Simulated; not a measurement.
CdAg, space group Pm-3m, a dry run that shows the plan

Program: the Python package of the program (0.2.0).

`run_plan.py`:
```python
from dataclasses import dataclass

import dft as az


@dataclass
class Settings:
    filling: str = "Gaussian"
    width_ev: float = 0.1
    mesh: tuple[int, ...] = (7, 7, 7)
    functional: str = "pbesol"


opts = Settings()

cdag = (
    az.Lattice.of([3.33, 0.0, 0.0], [0.0, 3.33, 0.0], [0.0, 0.0, 3.33])
    .atom("Cd", [0.5, 0.5, 0.5])
    .atom("Ag", [0.0, 0.0, 0.0])
)

model = (
    cdag.calculation()
    .occupations(opts.filling, width=opts.width_ev)
    .kpoints(*opts.mesh)
    .functional(opts.functional)
)
session = model.session()
print("features:", ", ".join(session.active_features))
print("SCF threshold (eV):", session.dr2_threshold)
planned = session.plan(dry_run=True)
told = planned.describe()
for name in ("ecut_ev", "ecutrho_ev", "n_bands", "nominal_top_band", "n_pw_range", "fft_dense", "fft_smooth", "n_sym_ops", "cell_volume_ang3"):
    print(f"{name:18s} {told[name]}")
print("irreducible k-points and weights")
for k, weight in zip(told.kpoints_frac, told.kweights):
    print(f"  {k[0]:8.4f} {k[1]:8.4f} {k[2]:8.4f}  {weight:.5f}")
```

```console
$ python run_plan.py
DeckWarning: basis.ecutwfc = 420 eV, auto-derived from the records' recommended cutoffs: set by Cd (normal level)
features: AnyPaw, Paw, PbeFamilyXc, FractionalOccupations, GaussianSmearing
SCF threshold (eV): 1e-07
ecut_ev            420.0
ecutrho_ev         1680.0
n_bands            24
nominal_top_band   20
n_pw_range         [696, 739]
fft_dense          [24, 24, 24]
fft_smooth         [24, 24, 24]
n_sym_ops          48
cell_volume_ang3   36.926037
irreducible k-points and weights
    0.0000   0.0000   0.0000  0.00292
    0.0000   0.0000   0.1429  0.01749
    0.0000   0.0000   0.2857  0.01749
    0.0000   0.0000   0.4286  0.01749
    0.0000   0.1429   0.1429  0.03499
    0.0000   0.1429   0.2857  0.06997
    0.0000   0.1429   0.4286  0.06997
    0.0000   0.2857   0.2857  0.03499
    0.0000   0.2857   0.4286  0.06997
    0.0000   0.4286   0.4286  0.03499
    0.1429   0.1429   0.1429  0.02332
    0.1429   0.1429   0.2857  0.06997
    0.1429   0.1429   0.4286  0.06997
    0.1429   0.2857   0.2857  0.06997
    0.1429   0.2857   0.4286  0.13994
    0.1429   0.4286   0.4286  0.06997
    0.2857   0.2857   0.2857  0.02332
    0.2857   0.2857   0.4286  0.06997
    0.2857   0.4286   0.4286  0.06997
    0.4286   0.4286   0.4286  0.02332
```
(Warnings from the package without file and line.)

The run behind this (2 atoms in its input) took 0.9 s (wall time) on one thread of Intel Xeon Platinum 8488C (Sapphire Rapids). The host was shared, and the program was a development build.
